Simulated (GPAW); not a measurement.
Runs of GPAW 26.7.0 on TiAl. It takes space group P-6m2 (No. 187, hexagonal). Conventional cell: a = 2.867 Å, b = 2.867 Å, c = 4.678 Å, α = 90.00°, β = 90.00°, γ = 120.00°. Around Ti (site symmetry -6m2) lie 6 Al at 2.87 Å and 6 Ti at 2.87 Å. Around Al (site symmetry -6m2) lie 6 Ti at 2.87 Å and 6 Al at 2.87 Å. The cell comes from a database or a generator and needn't be the stable form of this composition.

```tsv
level	gap on the mesh (eV)	pressure (GPa)	relaxed volume (Å³/atom)
PBEsol	none	0.1	16.18
PBEsol+D4	none	0.0	(b)
PBEsol+D3(BJ)+ATM	none	-0.1	15.63
PBEsol+D3(BJ)	none	-0.1	15.52
PBEsol+D3	none	-0.1	(a)
```

Alike in all rows: task relaxation of cell and atoms; potentials or basis PAW data sets generated in the run's folder for this functional, pw; no spin polarisation; cell relaxed; k mesh 9 × 9 × 5; cutoff (eV) 600; smearing fermi-dirac 0.05 eV.

Task: Estimate the missing entries.

Result: (a) 15.68; (b) 15.97.

Caveats: the real-space grid changes only in steps as the cell moves; pairwise dispersion overbinds metals, which lowers pressure and volume (some runs).

A gap of «none» marks a metal or a gap under the smearing width.

Run times: 5 timed runs behind this (inputs of 2 atoms) took 42 to 72 s of wall time each (median 69 s), on one thread of Arm Neoverse V2. For example: PBEsol cell relaxation, 42 s; PBEsol+D4 cell relaxation, 56 s; PBEsol+D3(BJ) cell relaxation, 69 s; PBEsol+D3 cell relaxation, 70 s. This isn't a like-for-like benchmark. The hosts were shared with other jobs.
